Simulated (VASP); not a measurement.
The system is BPO4.

```
CELL_PARAMETERS angstrom
-2.16600 2.16600 3.32000
2.16600 -2.16600 3.32000
2.16600 2.16600 -3.32000
ATOMIC_POSITIONS crystal
P 0.00000 0.00000 0.00000
O 0.00700 0.60900 0.87800
O 0.87100 0.99300 0.60200
O 0.73100 0.12900 0.12200
O 0.39100 0.26900 0.39800
B 0.75000 0.25000 0.50000
```

Base run:

* Program: VASP 6.6.1
* Functional: SCAN
* Potentials or basis: VASP PAW PBE potentials, release 64 (P, O, B)
* Cutoff: 520 eV
* k mesh: 9 × 9 × 9
* Occupations: fermi-dirac, width 0.05 eV
* Spin: no spin polarisation

Its results: band gap on the k mesh 8.10 eV, indirect (least direct gap 8.31 eV); pressure 0.0 GPa; largest force 1.746 eV/Å.

Q: After a change of settings the same cell gave: band gap on the k mesh 7.81 eV, indirect (least direct gap 8.00 eV); pressure 7.3 GPa; largest force 1.503 eV/Å. Which change was it?
A. functional from SCAN to r2SCAN
B. functional from SCAN to rSCAN; further incar settings from ALGO = Normal; EDIFF = 1e-06; NBANDS = 25 to ALGO = Normal; EDIFF = 1e-06
C. functional from SCAN to TPSS

A: C.

Caveats: the PAW data sets were made with another functional, which shifts forces and pressure a little.

Runs at the PBE level aren't shown here.

Wall-clock times with 6 atoms in the input: rSCAN band structure, 14 min; r2SCAN band structure, 18 min; TPSS band structure, 19 min; SCAN band structure, 20 min. They ran on one MPI rank of Intel Xeon Platinum 8559C (Emerald Rapids). Launch command: `mpirun -np 1 vasp_std > vasp.out`. This isn't a like-for-like benchmark. The hosts were shared with other jobs, which can slow a run.
